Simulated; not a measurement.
BaAs2Ru2, 5 atoms in the cell. Symmetry: I4/mmm, No. 139, tetragonal system. The conventional cell has a = 4.171 Å, b = 4.171 Å, c = 12.425 Å, α = 90.00°, β = 90.00°, γ = 90.00°. Ba (site symmetry 4/mmm) has 8 As at 3.50 Å and 8 Ru at 3.74 Å as nearest neighbours. Around Ru (site symmetry -4m2) lie 4 As at 2.42 Å. Around As (site symmetry 4mm) lie 4 Ru at 2.42 Å. The cell is a database's computed one.

* Program: an electronic-structure code
* Task: band structure
* Functional: BLYP
* Potentials or basis: built-in PAW
* Cutoff: 420 eV (not typed: the program's choice for these potentials)
* k mesh: 9 × 9 × 9
* Occupations: fermi-dirac, width 0.05 eV
* Spin: no spin polarisation
* Path: [["G", "X", "Y", "S", "G", "Z", "S1", "N", "P", "Y1", "Z"], ["X", "P"]]
* Points for each segment of the path: 14

Potentials or basis: built-in PAW.

The run is started by

```console
$ dft run input.yaml --threads 2 --pin off --max-ram 5632MiB --backend cpu --events-out ev --progress --plain --runs-dir out
```

Hardware: 2 threads of AMD EPYC 9R45 96-Core Processor (Zen 5), on a shared host.

Task: Estimate the wall time of this run.

Result: Run time: 6.4 s on 2 threads of AMD EPYC 9R45 96-Core Processor (Zen 5), with other jobs on the host, peak memory 0.71 GiB. Counts: scf iterations 9, plane waves 2097, k points 75, bands 48.
